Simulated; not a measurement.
CuO (Tenorite):

```
Cu O
1.0
     2.34185   -1.71130    0.00000
     2.34185    1.71130    0.00000
    -0.85003    0.00000    5.05787
Cu O
2 2
Direct
  0.50000 0.00000 0.50000
  0.00000 0.50000 0.00000
  0.41840 0.58160 0.75000
  0.58160 0.41840 0.25000
```

```yaml
Program: an electronic-structure code
Task: relaxation of cell and atoms
Functional: r2SCAN
Dispersion: D3(BJ)-ATM
Potentials_or_basis: built-in PAW
Cutoff: "500 eV (not typed: the program's choice for these potentials)"
k_mesh: 10 × 10 × 5
Occupations: fermi-dirac, width 0.05 eV
Spin: no spin polarisation
```

At the start: volume 10.13 Å³/atom.

Problem. Where does the relaxation end?

Solution. It ends after 13 steps and the volume is 10.64 Å³/atom (+5.0 %); space group P4_2/mmc (No. 131, to 0.05 Å).

Step by step:
```
step  energy change (eV)  largest force (eV/Å)  volume (Å³)
   1              0.0000                0.2854        40.54
   2             -0.0133                0.2317        40.53
   3             -0.0468                0.0408        41.10
   4             -0.0592                0.0200        41.42
   5             -0.0790                0.0016        42.21
   6             -0.0824                0.0033        42.42
   7             -0.0828                0.0005        42.38
   8             -0.0828                0.0000        42.42
   9             -0.0905                0.0003        42.42
  10             -0.0923                0.0006        42.53
  11             -0.0932                0.0044        42.59
  12             -0.0932                0.0002        42.58
  13             -0.0934                0.0002        42.58
```

Final structure:
```xyz
4
Lattice="2.0371 -2.0345 0.1597 2.0371 2.0345 0.1597 -0.3946 0.0000 5.1056" Properties=species:S:1:pos:R:3 pbc="T T T"
Cu    0.8213   -1.0173    2.6326
Cu    1.0185    1.0173    0.0798
O     1.7412   -0.0013    3.9889
O     1.9385    0.0013    1.4361
```

Caveat: the plane-wave basis is chosen anew once the cell has moved, so the energies of steps on either side of that aren't comparable; the run has no spin polarisation; pairwise dispersion overbinds metals, which lowers pressure and volume; the PAW data sets come from PBE, with cores solved anew for the run's functional, which leaves a small shift of forces and pressure.

The run behind this (4 atoms in its input) took 3.3 min of wall time on 2 threads of Arm Neoverse V1, with a peak memory of 0.57 GiB. Command: `dft run input.yaml --threads 2 --pin off --max-ram 5632MiB --backend cpu --events-out ev --progress --plain --runs-dir out`. The host was shared, so the time is rough. The program was a development build.
